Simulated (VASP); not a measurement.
# AlRh: equation of state with PBEsol

AlRh:

```
CELL_PARAMETERS angstrom
2.97732 0.00000 0.00000
0.00000 2.97732 0.00000
0.00000 0.00000 2.97732
ATOMIC_POSITIONS crystal
Rh 0.50000 0.50000 0.50000
Al 0.00000 0.00000 0.00000
```

The cell comes from a database or a generator and needn't be the stable form of this composition.

| Property | Result |
| --- | --- |
| Program | VASP 6.6.1 |
| Task | equation of state |
| Functional | PBEsol |
| Potentials or basis | VASP PAW PBE potentials, release 64 (Rh_pv, Al) |
| Cutoff | 520 eV |
| k mesh | 9 × 9 × 9 |
| Occupations | fermi-dirac, width 0.05 eV |
| Spin | no spin polarisation |

```yaml
Equilibrium_volume: 13.13 Å³/atom
Bulk_modulus: 213 GPa
Pressure_derivative_of_the_bulk_modulus: 4.5
```

Energy against volume, from the lowest point:
```tsv
volume (Å³/atom)	energy (meV/atom)
12.404	29.30
12.668	11.26
12.932	1.80
13.196	0.00
13.460	5.07
13.724	16.26
13.988	32.96
```

All runs of the series together: 120 s on 1 thread of Intel(R) Xeon(R) Platinum 8259CL CPU @ 2.50GHz (Skylake/Cascade Lake), with other jobs on the host.

Caveat: the PAW data sets were made with another functional, which shifts forces and pressure a little.
